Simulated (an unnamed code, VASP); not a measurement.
## CuO (Tenorite) in VASP and in the unnamed code

INCAR

```
PREC = Accurate
ENCUT = 520
EDIFF = 1E-6
ISMEAR = -1
SIGMA = 0.05
LREAL = F
LASPH = T
NELM = 100
ALGO = Normal
ISIF = 2
LWAVE = F
LCHARG = F
GGA = VW
NBANDS = 25
```

File KPOINTS:

```
regular mesh
0
Gamma
  10 10 5
```

POSCAR

```
CuO
1.0
    2.3877802882     -1.7448634230      0.0000000000
    2.3877802882      1.7448634230      0.0000000000
   -0.8666988638      0.0000000000      5.1570684890
Cu O
2 2
Direct
    0.5000000000      0.0000000000      0.5000000000
    0.0000000000      0.5000000000      0.0000000000
    0.4184000000      0.5816000000      0.7500000000
    0.5816000000      0.4184000000      0.2500000000
```

Contents of input.yaml:

```yaml
crystal:
  lattice:
    - [2.3877802882, -1.744863423, 0.0]
    - [2.3877802882, 1.744863423, 0.0]
    - [-0.8666988638, 0.0, 5.157068489]
  atoms:
    - { symbol: Cu, position: [0.5, 0.0, 0.5] }
    - { symbol: Cu, position: [0.0, 0.5, 0.0] }
    - { symbol: O, position: [0.4184, 0.5816, 0.75] }
    - { symbol: O, position: [0.5816, 0.4184, 0.25] }
hamiltonian:
  xc: { exchange: slater, correlation: vwn5 }
  pseudopotentials: { kind: paw }
kpoints:
  mp_grid: { grid: [10, 10, 5] }
scf:
  occupations: { method: fermi_dirac, width: 0.05 }
output:
  forces: true
  stress: true
  eigenvalues: true
```

Alike in both runs: task single point; functional SVWN5; k mesh 10 × 10 × 5; occupations fermi-dirac, width 0.05 eV; no spin polarisation.

|  | VASP | unnamed code |
| --- | --- | --- |
| version | VASP 6.6.1 | unnamed code |
| potentials or method | VASP PAW PBE potentials, release 64 (Cu, O) | unnamed-code PAW |
| plane-wave cutoff (eV) | 520 | 420 |
| valence electrons in the cell | 34 | 50 |

VASP gave:

- gap on the k mesh at the Fermi level (eV): none
- pressure (GPa): -17.4
- largest component of the traceless stress (GPa): 5.50
- rms of the force components (eV/Å): 0.242

Q: What did the unnamed code give for the same quantities?

A: gap on the k mesh at the Fermi level (eV): none; pressure (GPa): -17.8; largest component of the traceless stress (GPa): 5.78; rms of the force components (eV/Å): 0.256.

Atom by atom the forces differ by 0.014 eV/Å (rms over components). A gap of «none» marks a metal or a gap that the smearing closes. The functional is the same, so the differences come from potentials, cutoffs and numerics. The two sets of potentials don't hold the same shells in valence.

Caveats: the run has no spin polarisation; semilocal functionals often make such compounds metallic where correlation or magnetic order opens a gap, which also shifts bond lengths; so large a pressure means that the cell lies far from this level's equilibrium, or that cutoff or potentials fall short (VASP); the potentials were made for another functional, which shifts forces and pressure (VASP); the pressure holds a Pulay correction of +0.9 GPa for the finite cutoff (unnamed code); the PAW data sets come from PBE, with cores solved anew for the run's functional, which leaves a small shift of forces and pressure (unnamed code).

Cost of the runs:

- unnamed code: 5 s of wall time on 2 threads of an Arm Neoverse V1, started by `dft run input.yaml --threads 2 --pin off --max-ram 5120MiB --backend cpu --events-out ev --progress --plain --runs-dir out`.

Each run was timed once on a host shared with other jobs, which can slow it. A run may also have computed things that aren't shown. The unnamed code was a development build.
